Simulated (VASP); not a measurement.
Write the native input for VASP 6.6.1 that does the following.

| Item | Value |
| --- | --- |
| Task | single point |
| Functional | PBE |
| Potentials or basis | VASP PAW PBE potentials, release 64 (Al, Ga_d, N) |
| Cutoff | 520 eV |
| k mesh | 12 × 12 × 6 |
| Occupations | gaussian, width 0.02 eV |
| Spin | no spin polarisation |
| Dipole correction | no |
| Further INCAR settings | ALGO = Normal; EDIFF = 1e-07; NBANDS = 21 |

The structure of AlGaN2 lies in POSCAR:

```
AlGaN2
1.0
    3.3021693424      0.0000000000      0.0000000000
   -1.6510846711      2.8597625380      0.0000000000
    0.0000000000      0.0000000000      5.0453131655
Al Ga N
1 1 2
Direct
    0.0000000000      0.0000000000      0.9948480554
    0.6666666700      0.3333333300      0.5060523842
    0.6666666700      0.3333333300      0.1134646957
    0.0000000000      0.0000000000      0.6220348746
```

The cell comes from a database or a generator and needn't be the stable form of this composition.

The cell isn't the ideal one: strained and moved within the space group.

One way to write it, as run:

INCAR

```
SYSTEM = AlGaN2
  ALGO = Normal
  EDIFF = 1E-7
  ENCUT = 520
  GGA = PE
  ISIF = 2
  ISMEAR = 0
  LASPH = .True.
  LCHARG = .False.
  LREAL = .False.
  LWAVE = .False.
  NBANDS = 21
  NELM = 100
  PREC = Accurate
  SIGMA = 0.02
```

KPOINTS

```
k-points
0
Gamma
  12 12 6
  0 0 0
```

Potentials or basis: VASP PAW PBE potentials, release 64 (Al, Ga_d, N).

Launch:

```console
$ cat potpaw_PBE.64/Al/POTCAR potpaw_PBE.64/Ga_d/POTCAR potpaw_PBE.64/N/POTCAR > POTCAR
$ mpirun -np 1 vasp_std > vasp.out
```

Results of the run:

The pressure is -9.5 GPa. The largest force is 1.054 eV/Å. The band gap on the k mesh is 2.11 eV, direct.

Caveat: forces of over 1 eV/Å show positions far from the minimum, so gaps and moduli don't describe the material at rest.

Wall time 44 s on 1 thread of Intel(R) Xeon(R) 6975P-C (Granite Rapids) (shared host), peak memory 0.25 GiB.
